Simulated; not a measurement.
Fe:

```xyz
1
Lattice="-1.4430 1.4430 1.4430 1.4430 -1.4430 1.4430 1.4430 1.4430 -1.4430" Properties=species:S:1:pos:R:3 pbc="T T T"
Fe    0.0000    0.0000    0.0000
```

Base run:

```yaml
Program: an electronic-structure code
Functional: r2SCAN
Potentials_or_basis: all-electron LAPW, scalar-relativistic
Cutoff: 303 eV (chosen from the basis error)
Basis_error_allowed: 0.001 eV/atom
k_mesh: 13 × 13 × 13
Occupations: fermi-dirac, width 0.05 eV
Spin: collinear spin, ferromagnetic start
Starting_moments: "[3.0] μB"
```

Its results: pressure -4.0 GPa; net moment 2.65 μB per cell; site moments Fe +2.80 μB.

Q: After a change of settings the same cell gave: pressure -26.1 GPa; net moment 2.20 μB per cell; site moments Fe +2.24 μB. Which change was it?
A. functional from r2SCAN to PBE
B. functional from r2SCAN to PBEsol
C. functional from r2SCAN to LDA

A: C.

Time and hardware: 4 timed runs behind this took 7.5 to 14 s of wall time each, on 2 threads of Arm Neoverse V1 or Arm Neoverse V2. The hosts were shared, and the program was a development build.
